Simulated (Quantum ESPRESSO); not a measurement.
AgAu under changes of volume

One of the cells (17.408 Å³/atom); the others are scaled copies at fixed shape and fractional positions:

```
Au Ag
1.0
     1.45759    0.84154    4.73064
    -1.45759    0.84154    4.73064
     0.00000   -1.68308    4.73064
Au Ag
1 1
Cartesian
  0.0000 0.0000 7.0960
  0.0000 0.0000 0.0000
```

The cell comes from a database or a generator and needn't be the stable form of this composition.

| Quantity | Value |
| --- | --- |
| Program | Quantum ESPRESSO 7.5 |
| Functional | r2SCAN |
| Potentials or basis | SG15 PBE 1.2 |
| Cutoff | 952 eV |
| Density cutoff | 3810 eV |
| k mesh | 4 × 4 × 4 |
| Occupations | fermi-dirac, width 0.05 eV |
| Spin | no spin polarisation |

```csv
volume (Å³/atom),energy over the lowest point (meV/atom),pressure (GPa)
16.364,36.29,10.8
16.712,16.88,7.0
17.060,5.11,3.8
17.408,0.00,0.9
17.756,?,?
18.104,6.55,-3.7
18.453,16.46,-5.5
```

Problem. What does the run at 17.756 Å³/atom give?

Solution. Energy over the lowest point 0.75 meV/atom; pressure -1.6 GPa.

Worked out: A Birch-Murnaghan fit of order 3 (a polynomial in V^(-2/3)) to the other rows has its minimum at 17.53 Å³/atom with B0 = V·E''(V) = 127 GPa and B' = 6.5 at fixed shape and positions, which overstates the stiffness. It gives 0.79 meV/atom at 17.756 Å³/atom, against the run's 0.75, and -dE/dV = -1.5 GPa, against -1.6.

Energies are extrapolated to zero smearing.

Caveats: all runs use coarse meshes; the potentials were made for another functional, which shifts forces and pressure.

Run times: 7 timed runs behind this (r2SCAN single point; inputs of 2 atoms) needed 3.4 to 3.5 min of wall time each (median 3.5 min), on 2 MPI ranks of Arm Neoverse V1. Launch command: `OMP_NUM_THREADS=1 mpirun -n 2 pw.x -nk 2 -in pw.in > pw.out`. The hosts were shared with other jobs.
